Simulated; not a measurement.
## TiSe2 under changes of volume

One of the cells (21.671 Å³/atom); the others are scaled copies at fixed shape and fractional positions:

```
CELL_PARAMETERS angstrom
3.53600 0.00000 0.00000
-1.76800 3.06227 0.00000
0.00000 0.00000 6.00400
ATOMIC_POSITIONS crystal
Se 0.66667 0.33333 0.74480
Se 0.33333 0.66667 0.25520
Ti 0.00000 0.00000 0.00000
```

```yaml
Program: an electronic-structure code
Functional: PBE
Potentials_or_basis: PseudoDojo standard (PBE files)
Cutoff: 1170 eV
Density_cutoff: 4680 eV
k_mesh: 9 × 9 × 5
Occupations: fermi-dirac, width 0.05 eV
Spin: no spin polarisation
```

| volume (Å³/atom) | energy over the lowest point (meV/atom) | pressure (GPa) | largest force (eV/Å) |
| --- | --- | --- | --- |
| 20.371 | ? | ? | ? |
| 20.804 | 19.40 | 5.3 | 0.506 |
| 21.237 | 7.97 | 3.3 | 0.282 |
| 21.671 | 1.67 | 1.5 | 0.073 |
| 22.104 | 0.00 | -0.2 | 0.121 |
| 22.538 | 2.51 | -1.6 | 0.302 |
| 22.971 | 8.79 | -3.0 | 0.470 |

Problem. What does the run at 20.371 Å³/atom give?

Solution. Energy over the lowest point 36.51 meV/atom; pressure 7.5 GPa; largest force 0.747 eV/Å.

Worked out: A Birch-Murnaghan fit of order 3 (a polynomial in V^(-2/3)) to the other rows has its minimum at 22.05 Å³/atom with B0 = V·E''(V) = 79 GPa and B' = 4.2 at fixed shape and positions, which overstates the stiffness. It gives 36.51 meV/atom at 20.371 Å³/atom, against the run's 36.51, and -dE/dV = 7.5 GPa, against 7.5.

Energies are extrapolated to zero smearing.

Caveats: this functional lacks dispersion, which binds the layers, so the pressure and a relaxed spacing across them are unreliable.

Timing: 7 timed runs behind this (PBE single point; inputs of 3 atoms) took 8.3 to 15 s of wall time each (median 12 s), on 2 threads of Arm Neoverse V1. Launch command: `dft run input.yaml --threads 2 --pin off --max-ram 5120MiB --backend cpu --events-out ev --progress --plain --runs-dir out`. The hosts were shared with other jobs. The program was a development build.
